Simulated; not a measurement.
A run of the program is set up as follows.

Contents of input.yaml:

```yaml
crystal:
  lattice:
    - [4.1014, 0.0, 0.0]
    - [-2.0507, 3.5519165911, 0.0]
    - [0.0, 0.0, 5.4405]
  atoms:
    - { symbol: Pt, position: [0.0, 0.0, 0.5] }
    - { symbol: Pt, position: [0.0, 0.0, 0.0] }
    - { symbol: Sn, position: [0.6666666667, 0.3333333333, 0.75] }
    - { symbol: Sn, position: [0.3333333333, 0.6666666667, 0.25] }
hamiltonian:
  xc: lda
  pseudopotentials: { kind: paw }
kpoints:
  mp_grid: { grid: [8, 8, 5] }
  band_path:
    path:
      - [[0.0, 0.0, 0.0], [0.5, 0.0, 0.0], [0.3333333333, 0.3333333333, 0.0], [0.0, 0.0, 0.0], [0.0, 0.0, 0.5], [0.5, 0.0, 0.5], [0.3333333333, 0.3333333333, 0.5], [0.0, 0.0, 0.5]]
      - [[0.5, 0.0, 0.5], [0.5, 0.0, 0.0]]
      - [[0.3333333333, 0.3333333333, 0.0], [0.3333333333, 0.3333333333, 0.5]]
    npoints: 14
scf:
  occupations: { method: fermi_dirac, width: 0.05 }
  n_extra_bands: 10
output:
  forces: true
  stress: true
  eigenvalues: true
  fatbands: false
  write_density: true
  write_potential: true
  elf: true
  volumetric_format: npy
```

Potentials or basis: built-in PAW.

Command:

```console
$ dft run input.yaml --threads 2 --pin off --max-ram 5632MiB --backend cpu --events-out ev --progress --plain --runs-dir out
```

Task: What does it give for the pressure?

Result: -1.8 GPa.

Task: Estimate the band gap on the k mesh.

Result: None (metal or under the smearing width).

Stress tensor (GPa, compression positive):
```
-1.35  0.00  0.00
 0.00 -1.35  0.00
 0.00  0.00 -2.55
```

Caveat: spin-orbit coupling is left out, which moves the levels of the heavy elements; the PAW data sets come from PBE, with cores solved anew for the run's functional, which leaves a small shift of forces and pressure.
